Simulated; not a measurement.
**YbI2: phonons with PBE**

The system is YbI2.

```
Yb I
1.0
     4.49570    0.00000    0.00000
    -2.24785    3.89339    0.00000
     0.00000    0.00000    7.69703
Yb I
1 2
Direct
  0.00000 0.00000 0.00000
  0.66667 0.33333 0.23088
  0.33333 0.66667 0.76912
```

The cell comes from a database or a generator and needn't be the stable form of this composition.

* Program: an electronic-structure code
* Task: phonons
* Functional: PBE
* Potentials or basis: built-in PAW
* Cutoff: 420 eV (not typed: the program's choice for these potentials)
* k mesh: 6 × 6 × 4
* Occupations: gaussian, width 0.01 eV
* Spin: collinear spin, ferromagnetic start
* Starting moments: [1.0, 0.0, 0.0] μB

```json
{"Band gap on the k mesh": "0.93 eV, indirect (least direct gap 0.96 eV)", "Net moment": "0.00 μB per cell", "Absolute moment": "0.00 μB per cell", "Electronic dielectric tensor (diagonal)": "4.73, 4.73, 3.12", "Born charges (mean of the diagonal)": "Yb +2.10; I -1.05 e", "Highest phonon frequency at Γ, LO-TO splitting left out": "117 cm⁻¹", "Static dielectric tensor (diagonal)": "7.72, 7.72, 3.49"}
```

Levels at points of the mesh, in eV from the valence-band top:
Spin up:
| k point | band 27 | band 28 | band 29 | band 30 | band 31 | band 32 |
| --- | --- | --- | --- | --- | --- | --- |
| (0.00, 0.00, 0.00) | 0.00 | 0.00 | 0.00 | 1.16 | 2.16 | 2.16 |
| (0.00, 0.00, -0.50) | -0.02 | 0.00 | 0.00 | 1.59 | 2.13 | 2.13 |
| (0.00, -0.50, 0.00) | -0.07 | -0.06 | -0.03 | 0.93 | 2.57 | 3.17 |
| (0.00, -0.50, -0.50) | -0.07 | -0.05 | -0.03 | 0.99 | 2.32 | 2.86 |
| (-0.50, 0.00, 0.00) | -0.07 | -0.06 | -0.03 | 0.93 | 2.57 | 3.17 |
| (-0.50, 0.00, -0.50) | -0.07 | -0.05 | -0.03 | 0.99 | 2.32 | 2.86 |
Spin down:
```csv
k point,band 27,band 28,band 29,band 30,band 31,band 32
"(0.00, 0.00, 0.00)",0.00,0.00,0.00,1.16,2.16,2.16
"(0.00, 0.00, -0.50)",-0.02,0.00,0.00,1.59,2.13,2.13
"(0.00, -0.50, 0.00)",-0.07,-0.06,-0.03,0.93,2.57,3.17
"(0.00, -0.50, -0.50)",-0.07,-0.05,-0.03,0.99,2.32,2.86
"(-0.50, 0.00, 0.00)",-0.07,-0.06,-0.03,0.93,2.57,3.17
"(-0.50, 0.00, -0.50)",-0.07,-0.05,-0.03,0.99,2.32,2.86
```

Phonon frequencies in cm⁻¹ (negative: imaginary):
```
              q point               frequencies
(0.000, 0.000, 0.000)  0 0 0 70 70 88 88 89 117
```

Electronic dielectric tensor:
```
4.73 0.00 0.00
0.00 4.73 0.00
0.00 0.00 3.12
```

Born effective charge tensors (e):
atom 1, Yb
```
2.55 0.00 0.00
0.00 2.55 0.00
0.00 0.00 1.19
```
atom 2, I
```
-1.28  0.00  0.00
 0.00 -1.28  0.00
 0.00  0.00 -0.60
```
atom 3, I
```
-1.28  0.00  0.00
 0.00 -1.28  0.00
 0.00  0.00 -0.60
```

Static dielectric tensor, electrons and zone-centre modes:
```
7.72 0.00 0.00
0.00 7.72 0.00
0.00 0.00 3.49
```

Wall time 4.7 min on 2 threads of Intel(R) Xeon(R) Platinum 8375C CPU @ 2.90GHz (Ice Lake), with other jobs on the host, peak memory 1.9 GiB.

Caveat: spin-orbit coupling is left out, which moves the levels of the heavy elements; without U or exact exchange the f levels are misplaced, which can shift volumes. The state reached can hang on the start; a lower one may exist.
